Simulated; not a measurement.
**CaC2: response to a shear that moves c along a**

One table from this session's results is given with a row withheld; the runs are named, their logs left out.

Program: an electronic-structure code. Level of theory: DFT PBE, scalar-relativistic, plane waves, PAW. These are calculated values, not measurements.

2 further runs of the same task are left out: 2 set aside as unsound or not needed.

## Starting point

Symmetry: I4/mmm, No. 139, tetragonal system. The conventional cell has a = 3.890 Å, b = 3.890 Å, c = 6.392 Å, α = 90.00°, β = 90.00°, γ = 90.00°. Ca (site symmetry 4/mmm) has 10 C at 2.57 to 2.82 Å as nearest neighbours. Around C (site symmetry 4mm) lie 1 C at 1.26 Å.

Structure file:

```
CELL_PARAMETERS angstrom
3.88956 0.00000 0.00000
0.00000 3.88956 0.00000
0.00000 0.00000 6.39157
ATOMIC_POSITIONS crystal
Ca 0.00000 0.00000 0.00000
Ca 0.50000 0.50000 0.50000
C 0.50000 0.50000 0.09859
C 0.00000 0.00000 0.40141
C 0.00000 0.00000 0.59859
C 0.50000 0.50000 0.90141
```

It goes back to an entry of the Materials Project, which need not be the stable form.

Set-up of the first run:

File input.yaml:

```yaml
crystal:
  lattice:
    - [3.8895580494, 0.0, 0.0]
    - [0.0, 3.8895580494, 0.0]
    - [0.0, 0.0, 6.3915717826]
  atoms:
    - { symbol: Ca, position: [0.0, 0.0, 0.0] }
    - { symbol: Ca, position: [0.5, 0.5, 0.5] }
    - { symbol: C, position: [0.5, 0.5, 0.0985939621] }
    - { symbol: C, position: [0.0, 0.0, 0.4014060379] }
    - { symbol: C, position: [0.0, 0.0, 0.5985939621] }
    - { symbol: C, position: [0.5, 0.5, 0.9014060379] }
basis:
  ecutwfc: 420
kpoints:
  mp_grid: { grid: [8, 8, 4] }
hamiltonian:
  xc: pbe
scf:
  occupations: { method: gaussian, width: 0.02 }
output:
  forces: true
  stress: true
  eigenvalues: true
```

Steps of the session up to this table: Reference cell for the strains; Band edges over the zone; At +2.0 %; Seeking the band edges at +2.0 %; At +4.0 %; Seeking the band edges at +4.0 %; The cell strained by +6.0 %; The gap over the whole zone at +6.0 %; The cell strained by +8.0 %; The gap over the whole zone at +8.0 %; The cell strained by +12.0 %; The gap over the whole zone at +12.0 %.

One table of the session follows, with a row left open; its other results are not shown here.

Lengths are those of the vectors of the cell that was run; stresses in GPa:

```
strain (%)  ΔE (meV/atom)  c (Å)  gap (eV)
      +0.0            0.0  6.392      1.36
      +2.0            0.0  6.393      1.37
      +4.0           -0.1  6.397      1.39
      +6.0           -0.3  6.403      1.43
      +8.0              ?      ?         ?
     +12.0           -0.1  6.437      1.61
```

Q: Estimate the row for strain (%) = +8.0 from the others.

Worked estimate for «ΔE (meV/atom)». A straight line through the neighbours (6.0, -0.3) and (12.0, -0.1) gives -0.3 + (-0.1 + 0.3) × (8.0 − 6.0) / (12.0 − 6.0) = -0.2; a parabola fitted to 3 rows on both sides gives -0.4.

The run gave: ΔE (meV/atom): -0.4; c (Å): 6.412; gap (eV): 1.48. In «ΔE (meV/atom)» the line misses by +0.2 and the parabola by 0.0.

ΔE is over the unstrained cell. Stress in GPa, positive in compression, on the Cartesian axes of the input. Gaps are Kohn-Sham gaps over the whole zone.

To keep in mind: Warnings in the runs' records: stress scf threshold loose.

Cost: 13 timed runs behind this (inputs of 3 to 6 atoms) took 5.4 to 41 s of wall time each (median 27 s), on one thread of Arm Neoverse V1 (where recorded). Of these: PBE single point (6 atoms), 5.4 s; PBE cell relaxation (3 atoms), 23 s; PBE relaxation (5 runs, 6 atoms), 34 to 41 s each. This isn't a like-for-like benchmark. Some hosts were shared with other jobs. The program was a development build.
